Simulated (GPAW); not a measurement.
Crystal: Co.

```
Co
1.0
     2.47200    0.00000    0.00000
    -1.23600    2.14081    0.00000
     0.00000    0.00000    4.02114
Co
2
Direct
  0.66667 0.33333 0.75000
  0.33333 0.66667 0.25000
```

```yaml
Program: GPAW 26.7.0
Task: relaxation of cell and atoms
Functional: PBEsol
Potentials_or_basis: PAW data sets generated in the run's folder for this functional
Cutoff: 600 eV
Basis: pw
k_mesh: 9 × 9 × 5
Occupations: fermi-dirac, width 0.05 eV
Spin: collinear spin, ferromagnetic start
Starting_moments: "[2.0, 2.0] μB"
```

At the start: pressure -6.4 GPa; volume 10.64 Å³/atom.

**Question.** How do energy, volume and symmetry change on relaxing?

**Answer.** Over 6 steps the energy falls by 3.0 meV/atom and the volume is 10.37 Å³/atom (-2.6 %); space group P6_3/mmc (No. 194, to 0.05 Å); moment 3.05 μB per cell.

The path:
```csv
step,energy change (eV),largest force (eV/Å),pressure (GPa),volume (Å³)
1,0.0000,0.0001,-6.39,21.28
2,-0.0046,0.0000,-4.27,21.09
3,-0.0057,0.0000,0.20,20.71
4,-0.0059,0.0000,0.02,20.73
5,-0.0060,0.0000,-0.10,20.74
6,-0.0061,0.0000,-0.08,20.73
```

Final structure:
```yaml
crystal:
  lattice:
    - [2.45356, 0.00000, 0.00000]
    - [-1.22678, 2.12485, 0.00000]
    - [0.00000, 0.00000, 3.97712]
  atoms:
    - { symbol: Co, position: [0.66667, 0.33333, 0.75000] }
    - { symbol: Co, position: [0.33333, 0.66667, 0.25000] }
```

Caveat: each step starts from the last one's moments, so a moment once lost doesn't come back; the real-space grid changes only in steps as the cell moves.

Run time: the PBEsol cell relaxation behind this (2 atoms in its input) needed 2.6 min (wall time) on one thread of Intel Xeon Platinum 8488C (Sapphire Rapids). The host was shared with other jobs, which can slow a run.
